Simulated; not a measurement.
# A series in volume ratio on LaC2

All results are calculated. Plane-wave density functional theory, PAW datasets, Gaussian smearing 0.05 eV: equation of state, the given zero-pressure cell scaled in volume with shape and atoms relaxed.

The cell before it is scaled or strained (space group Immm, No. 71):
```
CELL_PARAMETERS angstrom
-2.00370 2.42220 2.70830
2.00370 -2.42220 2.70830
2.00370 2.42220 -2.70830
ATOMIC_POSITIONS crystal
C 0.63280 0.50000 0.13280
C 0.36720 0.50000 0.86720
La 0.00000 0.00000 0.00000
```

Settings of every row: functional r2SCAN; exact exchange fraction 0; fraction rule fixed; exchange screening 0 Å⁻¹; dispersion D3(BJ)-ATM; spin treatment none; moment partition spheres; spin axis none; wave cutoff 500 eV; k mesh 8x8x8.

Atom hubbard u: 0 on all atoms.

Limits: no spin-orbit coupling, which matters for these elements; the cell comes from a prototype or a list of computed structures and needn't be the stable phase.

| row | volume ratio | V (Å³/atom) | pressure (GPa) | energy above given cell (meV per atom) |
| --- | --- | --- | --- | --- |
| 1 | 0.96 | 16.824 | 4.14 | 8.73 |
| 2 | 0.98 | 17.175 | 1.96 | 2.1 |
| 3 | 1 | 17.525 | 0 | 0 |
| 4 | 1.02 | 17.876 | -1.76 | 1.97 |
| 5 | 1.04 | 18.226 | ? | ? |

Question: what pressure and energy above given cell should row 5 give?

Worked fit of pressure. Take u = (V_r/V)^(2/3) − 1 with V_r = 17.35 Å³ an atom, which is twice the finite (Eulerian) strain; such expansions in the strain, on which the Birch-Murnaghan equation of state is built, carry the rest volume and the bulk modulus. The shown rows have u = 0.02074, 0.00678, -0.00667, -0.01971. Least squares give pressure = 0.954 + 145.48 × u + 392.9 × u² GPa; a straight line predicts inner rows, each left out in turn, worse (root mean square 0.1 against 0.0031 GPa). All shown rows lie on it to the printed digit. The pressure vanishes at u = -0.0067, or V = 17.53 Å³ an atom, and there the bulk modulus with shape and atoms relaxed is B = −V dP/dV = (2/3)(1 + u) dP/du = 92.9 GPa. The withheld row has u = -0.0323, so the fit gives 0.954 + 145.48 × (-0.0323) + 392.9 × (-0.0323)² = -3.34 GPa.

The calculation gave -3.35 GPa. The fit lies 0.01 GPa (0.13 % of the column's range) above it, one unit of the last digit. This row lies beyond the range of the fit.

Worked fit of energy above given cell. Take u = (V_r/V)^(2/3) − 1 with V_r = 17.35 Å³ an atom, which is twice the finite (Eulerian) strain; such expansions in the strain, on which the Birch-Murnaghan equation of state is built, carry the rest volume and the bulk modulus. The shown rows have u = 0.02074, 0.00678, -0.00667, -0.01971. Least squares give energy above given cell = 0.516 + 155.13 × u + 11614.5 × u² meV per atom; a straight line predicts inner rows, each left out in turn, worse (root mean square 3 against 0.004 meV per atom). All shown rows lie on it to the printed digit. Its lowest point lies at u = -0.0067, or V = 17.53 Å³ an atom, and the curvature there gives the bulk modulus with shape and atoms relaxed, B = (4/9)(1 + u)² E″(u)/V = 93.1 GPa. The withheld row has u = -0.0323, so the fit gives 0.516 + 155.13 × (-0.0323) + 11614.5 × (-0.0323)² = 7.62 meV per atom.

The calculation gave 7.6 meV per atom. The fit lies 0.02 meV per atom (0.23 % of the column's range) above it; its largest miss of a shown row is 0.00 meV per atom. This row lies beyond the range of the fit.

Cost: 5 of the runs behind this (inputs of 3 atoms) took 12 to 16 s of wall time each (median 15 s), on 4 threads of Arm Neoverse V1. Launch command: `dft run input.yaml --threads 4 --pin off --max-ram 6144MiB --backend cpu --events-out ev --progress --plain --runs-dir out`. The hosts were shared, so the times are rough. The program was a development build.
